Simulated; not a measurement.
## AlPt3 under changes of volume

One of the cells (14.715 Å³/atom); the others are scaled copies at fixed shape and fractional positions:

```
Pt Al
1.0
     3.88993    0.00000    0.00000
     0.00000    3.88993    0.00000
     0.00000    0.00000    3.88993
Pt Al
3 1
Direct
  0.50000 0.00000 0.50000
  0.50000 0.50000 0.00000
  0.00000 0.50000 0.50000
  0.00000 0.00000 0.00000
```

The cell comes from a database or a generator and needn't be the stable form of this composition.

```yaml
Program: an electronic-structure code
Functional: PBEsol
Potentials_or_basis: all-electron LAPW, scalar-relativistic
Cutoff: 256 eV (chosen from the basis error)
Basis_error_allowed: 0.002 eV/atom
k_mesh: 7 × 7 × 7
Occupations: fermi-dirac, width 0.05 eV
Spin: no spin polarisation
```

```csv
volume (Å³/atom),energy over the lowest point (meV/atom),pressure (GPa)
13.832,28.88,14.2
14.127,8.86,7.8
14.421,0.00,2.1
14.715,?,?
15.009,10.77,-7.4
15.304,28.23,-11.4
15.598,52.47,-14.9
```

Task: What does the run at 14.715 Å³/atom give?

Result: Energy over the lowest point 1.02 meV/atom; pressure -3.0 GPa.

Worked out: A Birch-Murnaghan fit of order 3 (a polynomial in V^(-2/3)) to the other rows has its minimum at 14.53 Å³/atom with B0 = V·E''(V) = 253 GPa and B' = 5.1. It gives 1.04 meV/atom at 14.715 Å³/atom, against the run's 1.02, and -dE/dV = -3.0 GPa, against -3.0.

Energies are extrapolated to zero smearing.

Timing: 7 timed runs behind this (PBEsol single point; inputs of 4 atoms) needed 9.4 to 12 s of wall time each (median 10 s), on 2 threads of Intel Xeon 6975P-C (Granite Rapids). Launch command: `dft run input.yaml --threads 2 --pin off --max-ram 6144MiB --backend cpu --events-out ev --progress --plain --runs-dir out`. The hosts were shared, and the program was a development build.
